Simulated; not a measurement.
## From the elastic tensor of Al3Cu to moduli and sound speeds

Theory: DFT PBE, scalar-relativistic, plane waves, PAW. Plane waves to 420 eV; Γ-centred k mesh 16×16×6; Fermi-Dirac smearing of 0.15 eV. No spin polarisation.

Symmetry: P4/mmm, No. 123, tetragonal system. The conventional cell has a = 2.810 Å, b = 2.810 Å, c = 7.645 Å, α = 90.00°, β = 90.00°, γ = 90.00°. Al (site symmetry 4/mmm) is surrounded by 12 Al at 2.81 to 2.90 Å. Al (site symmetry 4mm) is surrounded by 4 Cu at 2.62 Å and 8 Al at 2.81 to 2.90 Å. Cu (site symmetry 4/mmm) is surrounded by 8 Al at 2.62 Å and 4 Cu at 2.81 Å.

In a metal, frequencies and elastic constants depend on the k mesh and the smearing, soft modes and shear constants most.

Relaxed-ion constants (GPa, on the Cartesian axes of the calculation):
```
131.5  90.1  55.7   0.0   0.0   0.0
 90.1 131.5  55.7   0.0   0.0   0.0
 55.6  55.6 165.2   0.0   0.0   0.0
  0.0   0.0   0.0  41.0   0.0   0.0
  0.0   0.0   0.0   0.0  41.0   0.0
  0.0   0.0   0.0   0.0   0.0  35.2
```

Density 3.976 g/cm³; 4 atoms in 60.35 Å³.

The values that follow are for a polycrystal of randomly turned grains, by Hill's mean where one number stands.

- Bulk modulus, Voigt / Reuss / Hill: 92.3 / 92.3 / 92.3 GPa
- Shear modulus, Voigt / Reuss / Hill: 38.6 / 34.8 / 36.7 GPa
- Young's modulus: 97 GPa
- Poisson ratio: 0.325
- Pugh ratio B/G: 2.52 (over 1.75, the rule of thumb for ductile)
- Universal anisotropy index: 0.54
- Longitudinal and transverse sound speeds: 5961 and 3038 m/s
- Debye temperature from the mean sound speed: 410 K

Whether Al3Cu exists in this form wasn't checked.

Cost: 1 run of about 6 core-minutes, on Intel Xeon 6975P-C (Granite Rapids) (shared hosts).

The crystal is markedly anisotropic in shear but hardly at all under hydrostatic pressure. C33 (165.2 GPa) exceeds C11 (131.5 GPa), yet the larger in-plane C12 offsets this, so a and c shrink by nearly the same fraction and the Voigt and Reuss bulk moduli coincide. The same large C12 leaves little resistance to stretching the square base along a while compressing it along b. This is the softest shear, well below C44 and C66, and it accounts for much of the gap between the Voigt and Reuss shear moduli.

The stiffness along c probably comes from the short Cu–Al contacts of 2.62 Å, strengthened by Al sp–Cu hybridisation, which project more strongly on c than on either in-plane axis.

The structure is the ordered fcc stacking known as θ″, a coherent metastable precipitate in Al–Cu alloys. The tensor is positive definite, so the cell resists any small homogeneous strain, but this doesn't exclude phonon instabilities at finite wavevector.
